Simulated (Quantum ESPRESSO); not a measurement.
# InAs: equation of state with PBE+D4

InAs:

```xyz
4
Lattice="4.3114 0.0000 0.0000 -2.1557 3.7338 0.0000 0.0000 0.0000 7.0888" Properties=species:S:1:pos:R:3 pbc="T T T"
In    0.0000    2.4892    0.0042
In    2.1557    1.2446    3.5486
As    0.0000    2.4892    2.6577
As    2.1557    1.2446    6.2021
```

Measurements of this composition are mostly on another form, of space group No. 216.

```json
{
 "Program": "Quantum ESPRESSO 7.5",
 "Task": "equation of state",
 "Functional": "PBE",
 "Dispersion": "D4",
 "Potentials or basis": "PseudoDojo 0.4.1 SR PBE standard",
 "Cutoff": "1143 eV",
 "Density cutoff": "4572 eV",
 "k mesh": "6 × 6 × 3",
 "Occupations": "fermi-dirac, width 0.05 eV",
 "Spin": "no spin polarisation",
 "Dispersion computed by": "dftd4 4.3.1 through ASE",
 "Mixing beta": "0.5",
 "Most SCF iterations": "120",
 "SCF threshold": "8e-10 Ry"
}
```

| Property | Result |
| --- | --- |
| Equilibrium volume | 28.56 Å³/atom |
| Bulk modulus at fixed shape and positions | 54 GPa |
| Pressure derivative of the bulk modulus | 4.6 |

Energy against volume, from the lowest point:
```
volume (Å³/atom)  energy (meV/atom)
          26.817              20.23
          27.387               8.84
          27.958               2.25
          28.529               0.00
          29.099               1.63
          29.670               6.72
          30.240              14.89
```

It took 7.1 min on 1 thread of INTEL(R) XEON(R) PLATINUM 8581C CPU @ 2.10GHz (Emerald Rapids) (shared host), peak memory 0.21 GiB.

Caveat: the cell was scaled at fixed shape and fractional positions, which overstates the stiffness of a crystal with free parameters, most of all of layers and chains.
